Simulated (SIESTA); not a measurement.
Fe2O3 (Hematite):

```
Fe O
1.0
     2.51900    1.45435    4.59067
    -2.51900    1.45435    4.59067
     0.00000   -2.90869    4.59067
Fe O
4 6
Cartesian
  0.0000 0.0000 4.8932
  0.0000 0.0000 1.9928
  0.0000 0.0000 8.8788
  0.0000 0.0000 11.7792
  0.7706 -1.5740 8.0337
  -1.7484 0.1197 8.0337
  0.9779 1.4543 8.0337
  -0.7706 1.5740 5.7383
  1.7484 -0.1197 5.7383
  -0.9779 -1.4543 5.7383
```

Base run:

```yaml
Program: SIESTA 5.4.2
Functional: RPBE
Potentials_or_basis: PseudoDojo 0.4 standard (PBE files)
Basis: DZP (energy shift 0.002 Ry)
Grid_cutoff: 800 Ry
Energy_shift: 0.002 Ry
k_mesh: 5 × 5 × 5
Occupations: fermi-dirac, width 0.05 eV
Spin: collinear spin, ferromagnetic start
Starting_moments: "[3.0, 3.0, 3.0, 3.0, 0.0, 0.0, 0.0, 0.0, 0.0, 0.0] μB"
```

Its results: band gap on the k mesh none (metal or under the smearing width); pressure 7.7 GPa; net moment 16.02 μB per cell; site moments Fe +3.63; O +0.25 μB; largest force 0.547 eV/Å.

Task: The run is repeated on the same cell with these changes: functional from RPBE to PBE; basis from DZP (energy shift 0.002 Ry) to TZDP (energy shift 0.002 Ry). What comes out?

Result: Band gap on the k mesh none (metal or under the smearing width); pressure 1.3 GPa; net moment 15.84 μB per cell; site moments Fe +3.62; O +0.22 μB; largest force 0.706 eV/Å.

Several settings changed at once, so the effect can't be laid on one alone.

Caveats: semicore shells carry a single zeta, which can move pressures by several GPa and volumes by a few percent; the basis of atomic orbitals isn't converged, which shifts pressures, moduli and gaps; semilocal functionals often make such compounds metallic where correlation or magnetic order opens a gap, which also shifts bond lengths; only a ferromagnetic start was run, and an antiferromagnetic order may lie lower in energy; the potentials were made for another functional, which shifts forces and pressure (some runs).

Wall-clock times with 10 atoms in the input: RPBE band structure, 6.6 min on one thread of Arm Neoverse V1; PBE band structure, 13 min on one thread of Arm Neoverse V2. Launch command of the longer: `siesta < Fe2O3.fdf > Fe2O3.out 2>&1`. This isn't a like-for-like benchmark. The hosts were shared with other jobs, which can slow a run.
